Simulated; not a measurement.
TlCl: elastic constants from stress and strain

```
CELL_PARAMETERS angstrom
3.83400 0.00000 0.00000
0.00000 3.83400 0.00000
0.00000 0.00000 3.83400
ATOMIC_POSITIONS crystal
Tl 0.00000 0.00000 0.00000
Cl 0.50000 0.50000 0.50000
```

Atom numbers follow the list: Tl1, Cl2.

The cell is COD entry 9008794, as deposited and not checked against the literature; nothing was relaxed. It is an old determination, and later ones may differ.

No spin–orbit coupling, which matters for the heavy atoms here.

All numbers below come from DFT, PBE, all-electron LAPW, scalar-relativistic.

The runs use a Γ-centred 8×8×8 k mesh, Fermi–Dirac smearing of 0.02 eV, basis error target 0.5 meV/atom, no spin polarisation.

The unstrained cell is at 1.29 GPa. Large strains and very small stresses are left out. Each strain is applied once, with fractional coordinates held (clamped ions), and σ below is the change of stress, positive in tension. One finite strain gives stress–strain coefficients at this pressure with an error of the order of the strain times third-order constants, a few per cent for each per cent of strain.

Q: With z strained by +3 % at fixed volume, the run gives σzz − σxx = 1.19 GPa and εzz − εxx = 0.0447. Which stiffness follows?

A: C11 − C12 = (σzz − σxx)/(εzz − εxx) = 27 GPa.

Q: Estimate the stiffness probed by this change, and the stress that it gives: z strained by -2 % at fixed volume.

A: σzz − σxx = -0.84 GPa and εzz − εxx = -0.0302, so C11 − C12 = (σzz − σxx)/(εzz − εxx) = 28 GPa.

Q: The two estimates of C11 − C12 differ. Why, and which value is best?

A: Finite strains add third-order terms, which change sign with the strain; interpolating the two linearly to zero strain gives 27 GPa, the better value.

Run times: 3 timed runs behind this (inputs of 2 atoms) needed 7.1 to 22 s of wall time each, on one thread (processor not recorded). Launch command: `dft run input.yaml --threads 1 --pin off --max-ram 2048MiB --backend cpu --events-out ev --progress --plain --runs-dir out`. The program was a development build.
